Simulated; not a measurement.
This script for a comparison of functionals at one structure of N, space group P6_3/mmc with the program through its Python package holds a mistake.

The script, `run_xc.py`:
```python
'''Functional comparison for N (totals differ with the potentials too).'''

import dft as az
import pandas as pd

xtal = (
    az.Lattice.of((4.16723, 0.0, 0.0), (-2.08362, 3.60893, 0.0), (0.0, 0.0, 7.006))
    .atom('N', (1 / 3, 2 / 3, 0.32893))
    .atom('N', (1 / 3, 2 / 3, 0.17107))
    .atom('N', (2 / 3, 1 / 3, 0.82893))
    .atom('N', (2 / 3, 1 / 3, 0.67107))
)

setup = xtal.calculation().occupations('fixed').kpoints(length=14).basis(41 * az.Ry).band_table()

rows = []
for value in ['r2scan', 'rpbe', 'pbe', 'lda']:
    r = setup.functional(value).run(threads=1).report
    rows.append((value, r['free_energy_ev'] / len(r['lattice']['sites']), r['n_iterations'], sum(r['stress_gpa'][i][i] for i in range(3)) / 3, r['gap_by_band_count_ev'], r['n_kpoints']))

table = pd.DataFrame(rows, columns=['functional', 'F/atom (eV)', 'iterations', 'P (GPa)', 'gap by band count (eV)', 'k-points'])
print(table.round(5).to_string(index=False))
```

```console
$ python run_xc.py
Traceback (most recent call last):
  File "run_xc.py", line 19, in <module>
    rows.append((value, r['free_energy_ev'] / len(r['lattice']['sites']), r['n_iterations'], sum(r['stress_gpa'][i][i] for i in range(3)) / 3, r['gap_by_band_count_ev'], r['n_kpoints']))
                                                                                             ~~~^^^^^^^^^^^^^^^^^^^^^^^^^^^^^^^^^^^^^^^^^
  File "run_xc.py", line 19, in <genexpr>
    rows.append((value, r['free_energy_ev'] / len(r['lattice']['sites']), r['n_iterations'], sum(r['stress_gpa'][i][i] for i in range(3)) / 3, r['gap_by_band_count_ev'], r['n_kpoints']))
                                                                                                 ~^^^^^^^^^^^^^^
KeyError: 'stress_gpa'
```

Find the fault and give the corrected script.

The fault: the script reads a product that it never asked for. Mended:

```diff
--- before
+++ after
@@ -13,3 +13,3 @@
 
-setup = xtal.calculation().occupations('fixed').kpoints(length=14).basis(41 * az.Ry).band_table()
+setup = xtal.calculation().occupations('fixed').kpoints(length=14).basis(41 * az.Ry).stress().band_table()
```

The mended script runs so:

```console
$ python run_xc.py
functional  F/atom (eV)  iterations  P (GPa)  gap by band count (eV)  k-points
    r2scan   -384.81220           6 -1.94681                 7.83592         8
      rpbe   -385.75837           6  0.58077                 7.19284         8
       pbe   -384.02286           6 -0.34115                 7.14187         8
       lda   -373.61266           6 -2.31571                 6.98825         8
```

Caveats:
- Semilocal gaps usually lie well under measured ones.
- Energy and stress may still move on a finer k-point mesh.
- No spin polarisation was allowed.
- Pressure is positive in compression.
- This isn't the structure that N takes at ambient conditions.
- Gaps and levels are Kohn-Sham values on a finite set of k-points.
- Total energies of different functionals can't be compared; pressures, moments and gaps at this one structure can.
- It ran for 8.9 s on 1 thread of Intel(R) Xeon(R) Platinum 8259CL CPU @ 2.50GHz (Skylake/Cascade Lake) (shared host), peak memory 0.72 GiB.

(Lines on the test bed's own set-up are left out of the output.)
